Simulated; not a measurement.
Space group Fd-3m:1 (No. 227). a = 7.587 Å, b = 7.587 Å, c = 7.587 Å, α = 90.00°, β = 90.00°, γ = 90.00°
```csv
atom,site,symmetry,x,y,z
Sc,8a,-43m,0.5000,0.0000,0.5000
Al,16d,.-3m,0.1250,0.6250,0.1250
```

Equation of state of this ScAl2 structure (not necessarily the ground state), with shape and atoms relaxed at each volume where symmetry leaves them free. It has no gap at any of these volumes. Method: DFT PBE, scalar-relativistic, plane waves, PAW.

Cutoff 420 eV; k points 8×8×8 on the computed 6-atom cell (Γ-centred); Gaussian smearing, width 0.10 eV; no spin polarisation.

```tsv
V (Å³/atom)	E − E(largest V) (meV/atom)	P (GPa)
16.011	46.03	14.51
16.557	4.53	10.01
17.102	-22.76	6.15
17.648	-37.87	2.84
18.194	-42.53	0.00
18.740	-38.20	-2.44
19.286	-26.17	-4.54
20.013	0.00	-6.87
```

Fit a third-order Birch–Murnaghan equation to E(V).

V0 = 18.19 Å³/atom, B0 = 88 GPa, B0' = 4.1.

Wall times with 6 atoms in the input, where recorded: PBE single point (7 runs), 4.4 to 6.1 s each; PBE cell relaxation, 21 s. They ran on one thread of Arm Neoverse V1. This isn't a like-for-like benchmark. The hosts were shared, so the times are rough. The program was a development build.
